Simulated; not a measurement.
# VS: properties at the relaxed cell

This session takes VS and sets out to see whether it has a gap, which orbitals make up the states near it and how charge is shared and compare with the cell as listed.

Method: DFT PBE, scalar-relativistic, plane waves, PAW.

2 further runs of the same task are left out: 2 set aside as unsound or not needed.

## (1) The structure to begin with

It takes space group P6_3/mmc (No. 194, hexagonal). Conventional cell: a = 3.169 Å, b = 3.169 Å, c = 6.117 Å, α = 90.00°, β = 90.00°, γ = 120.00°. Around V (site symmetry -3m) lie 6 S at 2.38 Å. S (site symmetry -6m2) is surrounded by 6 V at 2.38 Å.

As a file:

```
V S
1.0
     3.16933    0.00000    0.00000
    -1.58466    2.74472    0.00000
     0.00000    0.00000    6.11657
V S
2 2
Direct
  0.00000 0.00000 0.00000
  0.00000 0.00000 0.50000
  0.33333 0.66667 0.25000
  0.66667 0.33333 0.75000
```

It is the result of an earlier relaxation at this level (volume 13.30 Å³/atom; gap on the mesh: none (metal)).

## (2) Static run: bands, density of states and charges

The input, input.yaml:

```yaml
crystal:
  lattice:
    - [3.1693267447, 0.0, 0.0]
    - [-1.5846633723, 2.7447174738, 0.0]
    - [0.0, 0.0, 6.116572179]
  atoms:
    - { symbol: V, position: [0.0, 0.0, 0.0] }
    - { symbol: V, position: [0.0, 0.0, 0.5] }
    - { symbol: S, position: [0.3333333333, 0.6666666667, 0.25] }
    - { symbol: S, position: [0.6666666667, 0.3333333333, 0.75] }
basis:
  ecutwfc: 420
kpoints:
  mp_grid: { grid: [12, 12, 8] }
  band_path:
    path:
      - [[0.0, 0.0, 0.0], [0.5, 0.0, 0.0], [0.33333333, 0.33333333, 0.0], [0.0, 0.0, 0.0], [0.0, 0.0, 0.5], [0.5, 0.0, 0.5], [0.33333333, 0.33333333, 0.5], [0.0, 0.0, 0.5]]
      - [[0.5, 0.0, 0.5], [0.5, 0.0, 0.0]]
      - [[0.33333333, 0.33333333, 0.5], [0.33333333, 0.33333333, 0.0]]
    npoints: 14
hamiltonian:
  xc: pbe
scf:
  occupations: { method: gaussian, width: 0.1 }
  n_extra_bands: 10
output:
  forces: true
  stress: true
  eigenvalues: true
  populations: true
  dos: { projected: true, de: 0.02, nscf_kmesh: { grid: [18, 18, 12] } }
  bader: true
  write_density: true
  write_potential: true
  elf: true
  volumetric_format: npy
checkpoint:
  read: start.run
  write: ck
  compress: false
  write_wavefunctions: false
  write_every: 100000
```

The run is started by

```
$ dft run input.yaml --threads 1 --pin off --max-ram 2560MiB --backend cpu --events-out ev --progress --plain --runs-dir out
```

The log of the run (excerpt; [...] marks lines left out):

```text
Warning: checkpoint.read: spin treatment differs: saved collinear, current unpolarized; the saved charge density seeds this run and the saved magnetisation is not carried: this deck is unpolarised; the saved density holds an absolute magnetisation of 1.5e-6 μB; saved orbitals and DFT+U [...]
Warning: RAYON_NUM_THREADS=1 ignored (pool sized by the plan → 1); use --threads N
scf.n_extra_bands = 10 over 19 filled bands (N_el = 38.0): the run solves 29 bands
[...]
Pseudopotentials: kind: paw
Pseudopotential: V, paw, valence charge 13, recommended cutoff 420 eV (normal), V.paw
Pseudopotential: S, paw, valence charge 6, recommended cutoff 420 eV (normal), S.paw
Functional definition: PBE
[...]
Crystal: 4 atoms, lattice volume = 53.207 Å³
Basis set: ecut = 420 eV, 1053 PW (Γ), exchange–correlation on 48×48×90 points (8 copies of the dense FFT grid, shifted against one another)
Bands: 29, of which v1, the nominal top of the filled ones, is band 19 counted from 1 (18 counted from 0)
Symmetry: 24 space group operations
Space group: P63/mmc (ITA 194), of the structure as read, at distance tolerance 3.8e-5 Å
k-points: 95 of 1152
[...]
SCF iter   1: F=—  HF=-7632.527090 eV  |F-HF|=—  |Δ(HF+E_count)|=         —  Δρ=5.65e-7  dr2=1.04e-10  ethr=6.16e-8  ⟨swp⟩=3.0  Hψ=17958  notcnv=0
[...]
SCF iter   6: F=-7632.527092 eV  HF=-7632.527092 eV  |F-HF|=9.09e-13  |Δ(HF+E_count)|=    0.00e0  Δρ=2.03e-9  dr2=1.29e-15  ethr=1.00e-12  ⟨swp⟩=2.0  Hψ=6931  notcnv=0
[...]
NSCF: frozen V_eff on 129 k-points
NSCF: frozen V_eff on 259 k-points
SCF converged after 6 iterations
Free energy (F): -7632.527092 eV
[...]
E sigma→0 (E₀):  -7632.519219 eV
Entropy (-TS):   -0.015746 eV (-3.936 meV/atom)
Fermi energy:    15.383406 eV
[...]
--- Forces (eV/Å), atoms counted from 1 ---
  atom   1  V      0.00000000    -0.00000000     0.00000000
  atom   2  V      0.00000000     0.00000000     0.00000000
  atom   3  S     -0.00000000     0.00000000     0.00000000
  atom   4  S      0.00000000    -0.00000000    -0.00000000
[...]
--- Stress (GPa, compression-positive) ---
        0.000738       0.000000      -0.000000
       -0.000000       0.000738       0.000000
       -0.000000       0.000000       0.004602
  P = ⅓ Tr σ = 0.0020 GPa (0.020 kbar)
--- Band table (eV; the first three rows and the last of 95) ---
[...]
--- Löwdin populations: 4 sites ---
  site symbol       q [e]
     0      V     12.6021
     1      V     12.6021
     2      S      6.1728
     3      S      6.1728
  spilling = 0.011846 (of n_electrons = 38.000000)
--- Bader charges: 4 sites ---
  site symbol  charge [e]  shift [e]
     0      V      1.2142     0.0021
     1      V      1.2142     0.0021
     2      S     -1.2142     0.0021
     3      S     -1.2142     0.0021
  estimated error of the sums over rays = 5.0e-4 e
```

Wall time 2.1 min (1 thread of Intel Xeon at 2.50GHz (Skylake/Cascade Lake), shared host); peak memory 0.51 GiB.

start.run is the saved state of the run that this one goes on from.

Site by site:

```tsv
atom	Löwdin electrons	Bader charge (e)	Bader volume (Å³)
V1	12.60	+1.21	9.5
V2	12.60	+1.21	9.5
S3	6.17	-1.21	17.1
S4	6.17	-1.21	17.1
```

The Löwdin counts miss 0.45 of the 38 electrons, which the atomic orbitals do not span, so they are no charges.

From bands.tsv, the levels nearest the Fermi level at the path's corners, in eV from the Fermi level:

```
point  band 16  band 17  band 18  band 19  band 20  band 21  band 22  band 23
    Γ    -1.51    -1.51    -1.08    -1.08    -0.87    -0.87     0.51     0.51
    M    -3.31    -2.80    -1.49    -0.16     0.95     1.12     1.32     1.36
    K    -5.38    -0.70    -0.70     0.12     0.12     0.25     1.18     2.21
    Γ    -1.51    -1.51    -1.08    -1.08    -0.87    -0.87     0.51     0.51
    A    -3.50    -0.59    -0.59    -0.38    -0.38    -0.38    -0.38     1.92
    L    -4.29    -1.95    -1.95     1.03     1.03     1.14     1.14     1.63
    H    -5.64    -1.10    -1.10     0.68     0.68     1.03     1.03     1.20
    A    -3.50    -0.59    -0.59    -0.38    -0.38    -0.38    -0.38     1.92
    L    -4.29    -1.95    -1.95     1.03     1.03     1.14     1.14     1.63
    M    -3.31    -2.80    -1.49    -0.16     0.95     1.12     1.32     1.36
    H    -5.64    -1.10    -1.10     0.68     0.68     1.03     1.03     1.20
    K    -5.38    -0.70    -0.70     0.12     0.12     0.25     1.18     2.21
```

States per cell in windows of 1 eV, from dos.tsv and pdos.tsv (zero at the Fermi level):

```
from  to  total  V 3d  S 3p
  -8  -7   2.21  0.31  1.64
  -7  -6   1.69  0.29  1.24
  -6  -5   3.90  0.90  2.85
  -5  -4   2.71  0.83  1.81
  -4  -3   1.03  0.31  0.69
  -3  -2   0.68  0.49  0.14
  -2  -1   2.64  2.27  0.14
  -1   0   2.83  2.55  0.13
   0   1   4.50  3.91  0.38
   1   2   4.72  3.97  0.49
   2   3   3.35  2.15  0.78
   3   4   1.51  0.83  0.43
   4   5   0.65  0.07  0.05
```

The solved bands begin to run out at 5.9 eV, so nothing above is shown.

A further 20 or so states lie below the table's range.

Density in a lattice plane of the grid's cell (edges 3.17 and 6.12 Å, at 0.000 of the third edge), which holds V.

Ten even steps from ' ' (0.18 e/Å³) to '@' (16.83 e/Å³):
```
**==::              ::==
....                  ..
                        
                        
                        
                        
                        
::..                  ..
**==::              ::==
@@##--              --##
**==::              ::==
::..                  ..
                        
                        
                        
                        
                        
....                  ..
**==::              ::==
@@##--              --##
```
Columns run along the first of these edges and rows up along the second, over one cell in 12 and 20 even steps from the bottom left corner. Atoms in the plane (fractional): V at (0.00, 0.00), V at (0.00, 0.50).

ELF in the same plane.

Ten even steps from '0' (0.12) to '9' (0.75):
```
997202320279
763025652036
000258885200
002589998520
113699999631
002589998520
000258885200
763025652036
997201310279
898301210389
997201310279
763025652036
000258885200
002589998520
113699999631
002589998520
000258885200
763025652036
997202320279
899301210399
```
Columns run along the first of these edges and rows up along the second, over one cell in 12 and 20 even steps from the bottom left corner. Atoms in the plane (fractional): V at (0.00, 0.00), V at (0.00, 0.50).

Both are smooth fields of the valence electrons: close to the nuclei they are not physical.

The highest ELF values outside the cores: 0.86 beside S, off the lines to its neighbours, 0.8 Å from S; 0.82 in the shell around S, 0.9 Å from S.

## (3) Changed: xc lda, accuracy low, ecutwfc left out

The input, input.yaml:

```yaml
crystal:
  lattice:
    - [3.1693267447, 0.0, 0.0]
    - [-1.5846633723, 2.7447174738, 0.0]
    - [0.0, 0.0, 6.116572179]
  atoms:
    - { symbol: V, position: [0.0, 0.0, 0.0] }
    - { symbol: V, position: [0.0, 0.0, 0.5] }
    - { symbol: S, position: [0.3333333333, 0.6666666667, 0.25] }
    - { symbol: S, position: [0.6666666667, 0.3333333333, 0.75] }
kpoints:
  mp_grid: { grid: [12, 12, 8] }
hamiltonian:
  xc: lda
scf:
  occupations: { method: gaussian, width: 0.1 }
output:
  forces: true
  eigenvalues: true
  stress: true
accuracy: low
```

The run is started by

```
$ dft run input.yaml --threads 1 --pin off --max-ram 2560MiB --backend cpu --events-out ev --progress --plain --runs-dir out
```

The log of the run (excerpt; [...] marks lines left out):

```text
Warning: RAYON_NUM_THREADS=1 ignored (pool sized by the plan → 1); use --threads N
[...]
Pseudopotentials: kind: paw
Pseudopotential: V, paw, valence charge 13, recommended cutoff 420 eV (normal), V.paw
Pseudopotential: S, paw, valence charge 6, recommended cutoff 420 eV (normal), S.paw
Functional definition: SPW92
[...]
Crystal: 4 atoms, lattice volume = 53.207 Å³
Basis set: ecut = 420 eV, 1053 PW (Γ)
Bands: 23, of which v1, the nominal top of the filled ones, is band 19 counted from 1 (18 counted from 0)
Symmetry: 24 space group operations
Space group: P63/mmc (ITA 194), of the structure as read, at distance tolerance 3.8e-5 Å
k-points: 95 of 1152
[...]
SCF iter   1: F=—  HF=-7464.261858 eV  |F-HF|=—  |Δ(HF+E_count)|=         —  Δρ=6.91e-3  dr2=1.30e-2  ethr=1.77e-3  ⟨swp⟩=5.1  Hψ=8747  notcnv=0
[...]
SCF iter   7: F=-7464.257890 eV  HF=-7464.257890 eV  |F-HF|=1.67e-9  |Δ(HF+E_count)|=   3.21e-8  Δρ=3.80e-6  dr2=5.02e-9  ethr=2.63e-10  ⟨swp⟩=4.0  Hψ=6852  notcnv=0
[...]
SCF converged after 7 iterations
Free energy (F): -7464.257890 eV
[...]
E sigma→0 (E₀):  -7464.250068 eV
Entropy (-TS):   -0.015645 eV (-3.911 meV/atom)
Fermi energy:    15.067921 eV
[...]
--- Forces (eV/Å), atoms counted from 1 ---
  atom   1  V      0.00000000     0.00000000    -0.00000000
  atom   2  V      0.00000000     0.00000000     0.00000000
  atom   3  S     -0.00000000     0.00000000     0.00000000
  atom   4  S      0.00000000    -0.00000000    -0.00000000
[...]
--- Stress (GPa, compression-positive) ---
      -10.576629      -0.000000      -0.000000
        0.000000     -10.576629       0.000000
       -0.000000       0.000000     -12.053483
  P = ⅓ Tr σ = -11.0689 GPa (-110.689 kbar)
--- Band table (eV; the first three rows and the last of 95) ---
  k-point 0: bands = ["-48.9441", "-48.9293", "-23.3280", "-23.1472", "-23.0634", "-23.0634", "-23.0469", "-23.0469", "-1.4141", "0.1656", "6.4915", "10.7944", "10.7944", "11.8012", "12.1689", "13.6328", "13.6328", "13.9612", "13.9612", "14.2063", "14.2063", "15.5879", "15.5879"]
[...]
```

Wall time 16 s (1 thread of Intel Xeon at 2.50GHz (Skylake/Cascade Lake), shared host); peak memory 0.39 GiB.

```tsv
run	ending	energy change	pressure (GPa)	gap (eV)	force (eV/Å)	cycles	time
step 2	converged	-	0.0	0.00	0.00	-	2.1 min
variant	converged	not comparable	-11.1	0.00	0.00	7	16 s
```

Total energies don't compare across a change of functional; the pressure goes from 0.0 to -11.1 GPa. The accuracy level changed too.

## (4) The cell as listed, for comparison

The input, input.yaml:

```yaml
crystal:
  lattice:
    - [3.3399979005, 0.0, 0.0]
    - [-1.6699989502, 2.8925230304, 0.0]
    - [0.0, 0.0, 5.785]
  atoms:
    - { symbol: V, position: [0.0, 0.0, 0.0] }
    - { symbol: V, position: [0.0, 0.0, 0.5] }
    - { symbol: S, position: [0.3333333333, 0.6666666667, 0.25] }
    - { symbol: S, position: [0.6666666667, 0.3333333333, 0.75] }
basis:
  ecutwfc: 420
kpoints:
  mp_grid: { grid: [12, 12, 8] }
hamiltonian:
  xc: pbe
scf:
  occupations: { method: gaussian, width: 0.1 }
output:
  forces: true
  stress: true
  eigenvalues: true
  populations: true
```

The run is started by

```
$ dft run input.yaml --threads 1 --pin off --max-ram 2560MiB --backend cpu --events-out ev --progress --plain --runs-dir out
```

The log of the run (excerpt; [...] marks lines left out):

```text
[...]
SCF converged after 6 iterations
Free energy (F): -7632.271831 eV
[...]
E sigma→0 (E₀):  -7632.260818 eV
Entropy (-TS):   -0.022025 eV (-5.506 meV/atom)
Fermi energy:    14.477819 eV
[...]
--- Forces (eV/Å), atoms counted from 1 ---
  atom   1  V     -0.00000000     0.00000000     0.00000000
  atom   2  V     -0.00000000    -0.00000000     0.00000000
  atom   3  S      0.00000000     0.00000000    -0.00000000
  atom   4  S      0.00000000    -0.00000000     0.00000000
[...]
--- Stress (GPa, compression-positive) ---
       -9.047819       0.000000      -0.000000
        0.000000      -9.047819      -0.000000
       -0.000000      -0.000000       6.775777
  P = ⅓ Tr σ = -3.7733 GPa (-37.733 kbar)
--- Band table (eV; the first three rows and the last of 95) ---
  k-point 0: bands = ["-50.1447", "-50.1185", "-24.1770", "-23.9914", "-23.9914", "-23.9636", "-23.9636", "-23.9122", "-1.7509", "0.0299", "6.2331", "9.6353", "9.6353", "11.8913", "11.9402", "12.4479", "12.4479", "13.3917", "13.3917", "13.4332", "13.4332", "15.1599", "15.1599"]
[...]
--- Löwdin populations: 4 sites ---
  site symbol       q [e]
     0      V     12.5576
     1      V     12.5576
     2      S      6.2289
     3      S      6.2289
  spilling = 0.011239 (of n_electrons = 38.000000)
```

It took 18 s on 1 thread of Intel Xeon at 2.50GHz (Skylake/Cascade Lake), shared host; peak memory 0.41 GiB.

By site:

```tsv
atom	Löwdin electrons
V1	12.56
V2	12.56
S3	6.23
S4	6.23
```

The Löwdin counts miss 0.43 of the 38 electrons, which the atomic orbitals do not span, so they are no charges.

## (5) Outcome

```
                                                                quantity                                                             value
                                                                     gap                                                      none (metal)
                                               states at the Fermi level                                              2.93 per eV per cell
                                                           Bader charges                                                V +1.21, S -1.21 e
                                                             listed cell  64.6 meV/atom above the relaxed cell, -3.8 GPa, gap none (metal)
step 3, run with xc lda, accuracy low, ecutwfc left out (against step 2)                converged; the pressure goes from 0.0 to -11.1 GPa
```

**Reading.** Bands cross the Fermi level: a metal at this level of theory. Of the projected weight within 0.25 eV of the Fermi level, the largest part is V 3d (91 %). Bader charges reach 1.2 e, so charge transfer in this metal is strong. The listed cell costs 64.6 meV/atom and carries a pressure of -3.8 GPa at this level.
